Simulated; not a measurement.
Free-standing chains of the atoms of YAs, named by their start (strip: triangular double chain, ladder: square double chain); atoms and period are relaxed, and energies count from relaxed bulk YAs (Fm-3m, 23.74 Å³/atom, gap on the mesh 0.00 eV).

These are results of DFT PBEsol, scalar-relativistic, plane waves, PAW, not measurements.

Cutoff 420 eV; k points 1×1×13 on the computed 2-atom cell (Γ-centred); Gaussian smearing, width 0.05 eV; collinear spin from starting moments 1.5 0.5 μB.

Start (linear chain):

```
CELL_PARAMETERS angstrom
9.00000 0.00000 0.00000
0.00000 9.30000 0.00000
0.00000 0.00000 5.17312
ATOMIC_POSITIONS crystal
Y 0.50000 0.50000 0.00000
As 0.50000 0.50000 0.50000
```

What does the relaxation give?

The free energy falls by 7 meV/atom.

| Quantity | Value |
| --- | --- |
| excess energy (eV per host atom) | 2.653 |
| period (Å) | 5.242 |
| gap on the mesh (eV) | 0.39 |
| size of the moment (μB per cell) | 0.00 |

Relaxed structure:
```yaml
crystal:
  lattice:
    - [9.00000, 0.00000, 0.00000]
    - [0.00000, 9.30000, 0.00000]
    - [0.00000, 0.00000, 5.24215]
  atoms:
    - { symbol: Y, position: [0.50000, 0.50000, 0.00000] }
    - { symbol: As, position: [0.50000, 0.50000, 0.50000] }
```

An odd mesh misses points on the zone edge, so a gap read on it can be too wide.

Each run keeps its start's symmetry and one magnetic start, so lower states can exist.

It took 20 s on 2 threads of Arm Neoverse V1, on a shared host, peak memory 0.64 GiB.